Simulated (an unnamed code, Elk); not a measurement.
## Ga2Au: Kohn–Sham core eigenvalues

```
Ga Au
1.0
     0.00000    3.03150    3.03150
     3.03150    0.00000    3.03150
     3.03150    3.03150    0.00000
Ga Au
2 1
Direct
  0.25000 0.25000 0.25000
  0.75000 0.75000 0.75000
  0.00000 0.00000 0.00000
```

Atoms are numbered in the order listed.

The cell comes from COD entry 9009000, which wasn't checked; take it as a given geometry.

Theory: DFT, PBE, all-electron APW+lo, Dirac cores, scalar-relativistic bands in Elk 11.2.3 with local patches.

Numerical set-up: a Γ-centred 8×8×8 k mesh, Fermi–Dirac smearing of 0.0272 eV, R·Kmax = 8 on the mean sphere radius, lmax = 10, no spin polarisation; the unnamed code's LAPW agrees with Elk's plain run of this crystal in finding no gap (where the two part, Elk's levels and gaps are left out).

Levels are Kohn–Sham eigenvalues in eV below the Fermi level. Cores are solved by the Dirac equation on point nuclei, without Breit or QED terms; the bands are scalar-relativistic. These are initial-state values: measured binding energies are usually larger (except deep s levels of the heaviest atoms), while splittings and shifts carry over better.

Ga1 (sphere radius 2.11 bohr, 29.02 e inside): 1s 10222.7, 2s 1257.50, 2p1/2 1112.65, 2p3/2 1084.99, 3s 143.78, 3p1/2 96.97, 3p3/2 93.35

(1) List the core levels of Au3.

(2) What are the spin–orbit splittings of the core shells of Au3?

Answers

(1) 1s 80656.8, 2s 14219.0, 2p1/2 13632.9, 2p3/2 11796.9, 3s 3355.1, 3p1/2 3092.1, 3p3/2 2686.9, 3d3/2 2251.3, 3d5/2 2164.2, 4s 727.37, 4p1/2 615.26, 4p3/2 518.09, 4d3/2 334.94, 4d5/2 316.85, 5s 106.78.

(2) 2p 1836.0 eV, 3p 405.2 eV, 3d 87.1 eV, 4p 97.2 eV, 4d 18.1 eV.

Wall-clock with 3 atoms in the input: unnamed code, 60 s on one thread (processor not recorded). Time covers all that its run computed. Some hosts were shared with other jobs. The unnamed code was a development build.
